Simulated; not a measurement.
A series in volume per atom on InP

Results calculated with an electronic-structure code, not measured. Periodic Kohn-Sham DFT of a crystal at fixed atoms; pressure and stress are positive in compression; the energy is the free energy less that of spherical unpolarised free atoms; site moments are those in the method's own spheres, positive along +z.

Cell of the first row (space group Fm-3m, No. 225):
```
CELL_PARAMETERS angstrom
0.00000 2.79670 2.79670
2.79670 0.00000 2.79670
2.79670 2.79670 0.00000
ATOMIC_POSITIONS crystal
In 0.00000 0.00000 0.00000
P 0.50000 0.50000 0.50000
```

Settings of every row: method all-electron LAPW; functional PBE; relativity scalar; k mesh 11x11x11; filling fermi-dirac; smearing width 0.03 eV; basis error target 0.25 meV/atom; nucleus gaussian.

Atom start moment: 0 on all atoms.

| row | volume per atom (Å³) | energy less free atoms (eV/atom) | pressure (GPa) |
| --- | --- | --- | --- |
| 1 | 21.875 | -3.9445 | -2.039 |
| 2 | 22.34 | -3.9367 | -3.311 |
| 3 | 22.806 | -3.9254 | -4.404 |
| 4 | 23.038 | ? | ? |
| 5 | 23.271 | -3.9112 | -5.363 |
| 6 | 23.504 | -3.9031 | -5.803 |
| 7 | 23.737 | -3.8944 | -6.214 |
| 8 | 24.202 | -3.8752 | -6.955 |
| 9 | 24.667 | -3.8541 | -7.6 |

Question: what energy less free atoms and pressure should row 4 give?

Worked fit of energy less free atoms. Take u = (V_r/V)^(2/3) − 1 with V_r = 23.388 Å³ an atom, which is twice the finite (Eulerian) strain; such expansions in the strain, on which the Birch-Murnaghan equation of state is built, carry the rest volume and the bulk modulus. The shown rows have u = 0.04559, 0.03103, 0.01694, 0.00335, -0.00329, -0.00983, -0.02255, -0.03487. Least squares give energy less free atoms = −3.90723 − 1.2192 × u + 8.783 × u² eV/atom; a straight line predicts inner rows, each left out in turn, worse (root mean square 0.0045 against 7e-05 eV/atom). The rows lie off it by 0.0001, -0.0001, 0.0000, 0.0000, 0.0000, 0.0000, 0.0001, -0.0001. The withheld row has u = 0.0101, so the fit gives −3.90723 − 1.2192 × (0.0101) + 8.783 × (0.0101)² = -3.9186 eV/atom.

The calculation gave -3.9187 eV/atom. The fit lies 0.0001 eV/atom (0.11 % of the column's range) above it, one unit of the last digit.

Worked fit of pressure. Take u = (V_r/V)^(2/3) − 1 with V_r = 23.388 Å³ an atom, which is twice the finite (Eulerian) strain; such expansions in the strain, on which the Birch-Murnaghan equation of state is built, carry the rest volume and the bulk modulus. The shown rows have u = 0.04559, 0.03103, 0.01694, 0.00335, -0.00329, -0.00983, -0.02255, -0.03487. Least squares give pressure = −5.5925 + 66.208 × u + 252.31 × u² GPa; a straight line predicts inner rows, each left out in turn, worse (root mean square 0.13 against 0.01 GPa). The rows lie off it by 0.011, -0.016, -0.005, 0.005, 0.005, 0.005, 0.002, -0.006 (root mean square 0.008 GPa). The withheld row has u = 0.0101, so the fit gives −5.5925 + 66.208 × (0.0101) + 252.31 × (0.0101)² = -4.898 GPa.

The calculation gave -4.894 GPa. The fit lies 0.004 GPa (0.072 % of the column's range) below it; its largest miss of a shown row is 0.016 GPa.

Run times: 9 timed runs behind this (inputs of 2 atoms) needed 17 to 24 s of wall time each (median 18 s), on one thread of AMD EPYC 7R43 (Zen 3). Launch command: `dft run input.yaml --threads 1 --pin off --max-ram 3072MiB --backend cpu --events-out ev --progress --plain --runs-dir out`. The hosts were shared with other jobs. The program was a development build.
